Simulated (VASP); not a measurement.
Wanted: the native input for a VASP 6.6.1 run.

```yaml
Task: relaxation of cell and atoms
Functional: PBEsol
Potentials_or_basis: VASP PAW PBE potentials, release 64 (La, Se)
Cutoff: 600 eV
k_mesh: 10 × 10 × 10
Occupations: methfessel-paxton, width 0.1 eV
Spin: no spin polarisation
Further_INCAR_settings: ALGO = Normal; EDIFF = 1e-07; IBRION = 2; EDIFFG = -0.005; NSW = 90; ISIF = 3
```

The structure of LaSe lies in POSCAR:

```
LaSe                                    
1.0
    0.0000000000      3.0096125577      3.0096125577
    3.0096125577      0.0000000000      3.0096125577
    3.0096125577      3.0096125577      0.0000000000
  La              Se            
     1     1
Direct
     0.0000000000000000    0.0000000000000000    0.0000000000000000
     0.5000000000000000    0.5000000000000000    0.5000000000000000
```

One way to write it, as run:

INCAR

```
PREC = Accurate
ENCUT = 600
EDIFF = 1E-7
ISMEAR = 1
SIGMA = 0.1
LREAL = False
LASPH = True
NELM = 80
ALGO = Normal
ISIF = 3
LWAVE = False
LCHARG = False
GGA = PS
IBRION = 2
NSW = 90
EDIFFG = -0.005
```

KPOINTS

```
regular mesh
0
Gamma
  10 10 10
```

Potentials or basis: VASP PAW PBE potentials, release 64 (La, Se).

Launch:

```sh
$ cat potpaw_PBE.64/La/POTCAR potpaw_PBE.64/Se/POTCAR > POTCAR
$ mpirun -np 1 vasp_std > vasp.out
```

It gave:

```json
{"Pressure after relaxing": "0.0 GPa", "Band gap on the k mesh": "none (metal or under the smearing width)"}
```

Caveat: the relaxation stopped at its first step, so nothing moved; the PAW data sets were made with another functional, which shifts forces and pressure a little.

Wall time 46 s on 1 thread of Intel(R) Xeon(R) Platinum 8488C (Sapphire Rapids) (shared host), peak memory 0.24 GiB.
